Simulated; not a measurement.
A 3-atom cell of HgF2 started from a crystallographic database, relaxed with r2SCAN+rVV10, was run under altered settings. All numbers are computed, without spin polarisation but where a row says otherwise.

```xyz
3
Lattice="0.0000 2.7601 2.7601 2.7601 0.0000 2.7601 2.7601 2.7601 0.0000" Properties=species:S:1:pos:R:3 pbc="T T T"
Hg    0.0000    0.0000    0.0000
F     1.3800    1.3800    1.3800
F     4.1401    4.1401    4.1401
```

The base run's other keys:
```yaml
kpoints:
  mp_grid: { grid: [4, 4, 4] }
hamiltonian:
  xc: hse06
scf:
  occupations: { method: fixed }
  n_extra_bands: 4
```

It takes 13 iterations with 869 plane waves at 420 eV and 8 k points, and leaves a mean stress of +2.57 GPa. The gap over this mesh is 2.903 eV.

Outcomes, with energy and stress as changes against the base:
```
                                 setting        outcome  ΔF (meV/atom)  Δ mean stress (GPa)  gap on the mesh (eV)  iterations
   PBE hybrid, exx coeff 0.4, unscreened      converged              –                 -2.4                 5.392          18
PBE hybrid, exx coeff 0.2, omega 0.3 1/Å      converged              –                 +0.9                 2.286          13
  PBE hybrid, exx coeff 0.05, unscreened      converged              –                 +3.2                 1.455          10
PBE hybrid, exx coeff 0.2, omega 0.1 1/Å      converged              –                 +0.7                 2.779          12
                      basis.ecutwfc: 120  not converged              –                    –                     –          21
                     scf.mixing.ndim: 30      converged            0.0                  0.0                 2.903          13
```
A dash marks a value that wasn't obtained or can't be compared. Stress is positive in compression.

- PBE hybrid, exx coeff 0.4, unscreened. That is 40 % exact exchange, at all ranges, against HSE06's 25 % screened at 0.208 1/Å. The mean stress moves by -2.4 GPa and the gap on the mesh by +2.489 eV (to 5.392). Totals of different functionals aren't comparable.
- PBE hybrid, exx coeff 0.2, omega 0.3 1/Å. That is 20 % exact exchange, screened with ω = 0.3 1/Å, against HSE06's 25 % screened at 0.208 1/Å. The mean stress moves by +0.9 GPa and the gap on the mesh by -0.617 eV (to 2.286). Totals of different functionals aren't comparable.
- PBE hybrid, exx coeff 0.05, unscreened. That is 5 % exact exchange, at all ranges, against HSE06's 25 % screened at 0.208 1/Å. The mean stress moves by +3.2 GPa and the gap on the mesh by -1.448 eV (to 1.455). Totals of different functionals aren't comparable.
- PBE hybrid, exx coeff 0.2, omega 0.1 1/Å. That is 20 % exact exchange, screened with ω = 0.1 1/Å, against HSE06's 25 % screened at 0.208 1/Å. The mean stress moves by +0.7 GPa and the gap on the mesh by -0.123 eV (to 2.779). Totals of different functionals aren't comparable. The program warns that on this mesh the truncation of the exchange isn't bounded, so part of the change can be an error of the mesh.
- basis.ecutwfc: 120. The iterations end on a state that fails one of the program's checks, so there is no result. Error: refused after 4 iterations: little_group_invariance = 1.96e0 (threshold 2.00e-3); the state that met every other criterion of the hybrid outer loop has lost the crystal's symmetry and is not regaining it fast enough for `scf.exx.max_outer_iter` (outer cycles, not inner-SCF steps) […]

Within 1 meV an atom, 0.1 GPa and 0.005 eV of the base stay: scf.mixing.ndim: 30.

Spin-orbit coupling is left out; in compounds of Pb, Bi, Tl or Hg it can lower a gap by up to about 1 eV, split its edges or invert the bands.

The stress of a hybrid is loosely converged in these runs.

The meshes of the hybrids are coarse, so their gaps aren't converged to the digits shown.

Time and hardware: 7 timed runs behind this (inputs of 3 atoms; 1 unconverged or failed) lasted 2.1 to 5.7 s of wall time each (median 4.9 s), on 4 threads (processor not recorded). For example: HSE06 single point, 5.7 s. Launch command: `dft run input.yaml --threads 4 --pin off --max-ram 3686MiB --backend cpu --events-out ev --progress --plain --runs-dir out`. The program was a development build.
